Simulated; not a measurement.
**Ca on a Ga site in GaN**

Computed with a plane-wave PAW code (scalar-relativistic, PAW set soft_2): PBEsol, collinear spin where a state has unpaired electrons to hold, 420 eV cutoff, k-mesh 2×2×2 shifted by half a step.

The relaxed host crystal (Kohn–Sham gap 1.88 eV over the whole zone):

```cif
data_structure
_symmetry_space_group_name_H-M 'P 1'
_symmetry_Int_Tables_number 1
_cell_length_a 3.1828
_cell_length_b 3.1828
_cell_length_c 5.1852
_cell_angle_alpha 90.000
_cell_angle_beta 90.000
_cell_angle_gamma 120.000
_cell_volume 45.49
loop_
_atom_site_label
_atom_site_type_symbol
_atom_site_fract_x
_atom_site_fract_y
_atom_site_fract_z
_atom_site_occupancy
Ga1 Ga 0.66667 0.33333 0.49917 1
Ga2 Ga 0.33333 0.66667 0.99917 1
N1 N 0.66667 0.33333 0.87583 1
N2 N 0.33333 0.66667 0.37583 1
```

Supercell of 36 atoms, rows of the matrix [[-1,1,1],[-1,-2,1],[2,1,1]] times the cell vectors; Ca on a Ga site at (0.667, 0.333, 0.499) in fractions of the cell above. Atoms are relaxed at the host's cell; charged cells sit in a uniform background.

Distances from the Ca atom (Å), by shell of the perfect crystal:

```csv
shell,perfect crystal,charge 0,charge -1
4 N,1.95,2.21 (2.20 to 2.22),2.19 (2.19 to 2.21)
12 Ga,3.18,3.21 (3.17 to 3.27),3.21 (3.19 to 3.22)
1 N,3.23,3.11,3.23
```

| charge | moment of the cell (μB) | moment on Ca (μB) | gap of the cell on the mesh (eV) | carriers |
| --- | --- | --- | --- | --- |
| 0 | 1.00 | 0.03 | 0.00 | in a band of the host or near its edge |
| -1 | 0.00 | 0.00 | 3.08 | none in the bands |

On this mesh the host's own supercell has a gap of 3.24 eV.

At charge 0 a carrier lies in a band of the host or at its edge (levels aligned by the semicore states), so it isn't shown to be bound to the defect (semilocal functionals spread carriers too far and can miss a bound one), and no level is taken from that state.

Task: Where are the charge-transition levels, and which charge is stable?

Result: No transition between neighbouring charges can be given. Lowest charge for a Fermi level at mid gap: -1, at the conduction band bottom: -1 (among the charges 0, -1). With the Fermi level at the valence band top the state -1 costs 2.25 eV, and 1.31 eV with the Fermi level at mid gap, which lies 0.94 eV above the valence band top; atoms are taken from and to the elements' standard states.

No formation energy is given for the neutral state, since the neutral cell holds a carrier in a band.

Caveats: semilocal functionals make gaps too small, which shifts levels too; small supercell, so energies and levels can be off by tenths of an eV; the atoms kept the symmetry of the start, so a distorted state could lie lower.

Cost: 6 of the runs behind this took 1.8 to 90 s of wall time each (median 12 s), on 8 threads of Arm Neoverse V1. Of these: PBEsol single point (36 atoms), 4 s; PBEsol cell relaxation (4 atoms), 4.3 s; PBEsol phonon run, 19 s; PBEsol relaxation (2 runs, 36 atoms), 26 to 90 s each. Launch command: `dft run input.yaml --threads 8 --pin off --max-ram 16384MiB --backend cpu --events-out ev --progress --plain --runs-dir out`. This isn't a like-for-like benchmark. The machines were shared, so the times are rough. The program was a development build.
